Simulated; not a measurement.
# KNbF₆, one structure, two calculations

Cell: a computed structure from the Materials Project (it need not be an observed phase), atoms as given.

Space group P-4c2 (No. 116); a = 5.3531, c = 10.0604 Å.

| site | Wyckoff | site symmetry | x | y | z |
| --- | --- | --- | --- | --- | --- |
| K | 2d | -4.. | 0.5000 | 0.5000 | 0.5000 |
| Nb | 2a | 2.22 | 0.0000 | 0.0000 | 0.2500 |
| F5 | 4f | ..2 | 0.7423 | 0.2577 | 0.2500 |
| F9 | 8j | 1 | 0.1714 | 0.1917 | 0.3858 |

One atom of each set is listed.

First run. All values are calculated (DFT, PBE, plane waves and PAW, scalar-relativistic, 420 eV cutoff, Γ-centred 5×5×3 k-points, Fermi–Dirac smearing 0.02 eV), not measured.

```csv
site,V_zz (10²¹ V/m²),η
K,0.38,0.00
Nb,-0.90,0.60
F5,4.24,0.47
F9,4.64,0.07
```

Second run. The same atoms and settings, except that the functional is r2SCAN and the cutoff is 500 eV.

(1) Given the first result, estimate the second.

Results:

(1) 

| site | V_zz | η | change of V_zz |
| --- | --- | --- | --- |
| K | 0.43 | 0.00 | +0.05 |
| Nb | -0.87 | 0.83 | +0.03 |
| F5 | 4.47 | 0.46 | +0.23 |
| F9 | 4.81 | 0.07 | +0.17 |

The largest change of V_zz is on F5, from 4.24 to 4.47. In per cent, |V_zz| changes by -3 on Nb, +4 to +5 on F (all sites that start above 0.5). Where |V_zz| stays above 0.1, η moves most on Nb, from 0.60 to 0.83.

Without spin–orbit coupling (the program notes it for Nb) the gradients can shift by some per cent, and by up to a factor of two, as the program warns.
For the first run: The largest force is 0.7 eV/Å, so the atoms aren't at the calculated equilibrium and relaxing them would move these values.
For the second run: At this cell the r2SCAN pressure is -5 GPa, so with r2SCAN the cell would shrink if it were relaxed. The entry's cell may itself be off. The largest force is 1.0 eV/Å, so the atoms aren't at the calculated equilibrium and relaxing them would move these values.

Time and hardware: of two timed runs behind this (inputs of 16 atoms), the shorter took 37 s of wall time and the longer 49 s, on one thread of Intel Xeon Platinum 8488C (Sapphire Rapids). Launch command: `dft run input.yaml --threads 1 --pin off --max-ram 2560MiB --backend cpu --events-out ev --progress --plain --runs-dir out`. The hosts were shared, and the program was a development build.
